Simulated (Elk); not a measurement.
The system is BaTiO3.

```
Ba Ti O
1.0
     4.00600    0.00000    0.00000
     0.00000    4.00600    0.00000
     0.00000    0.00000    4.00600
Ba Ti O
1 1 3
Cartesian
  2.0030 2.0030 2.0030
  0.0000 0.0000 0.0000
  0.0000 0.0000 2.0030
  0.0000 2.0030 0.0000
  2.0030 0.0000 0.0000
```

Base run:

* Program: Elk 11.2.3 (patched build)
* Functional: TB-mBJ
* Potentials or basis: APW+lo
* rgkmax: 8
* k mesh: 7 × 7 × 7
* Occupations: fermi-dirac, width 0.05 eV
* Spin: no spin polarisation

Its results: band gap on the k mesh 2.50 eV, indirect (least direct gap 2.60 eV).

Q: The run is repeated on the same cell with these changes: functional from TB-mBJ to PBEsol. What comes out?

A: Band gap on the k mesh 1.81 eV, indirect (least direct gap 1.87 eV).

Caveats: spin-orbit coupling is left out, which moves the levels of the heavy elements; this is a model potential without an energy functional, so only levels have meaning (some runs).

A k mesh can miss the band edges.

Not every run made on this cell is shown here.

Wall times with 5 atoms in the input: PBEsol band structure, 29 s; TB-mBJ band structure, 2.3 min. They ran on 8 threads of Arm Neoverse V2. Launch command: `OMP_NUM_THREADS=8 elk`. Each time covers all that its run computed. The hosts were shared, so the times are rough.
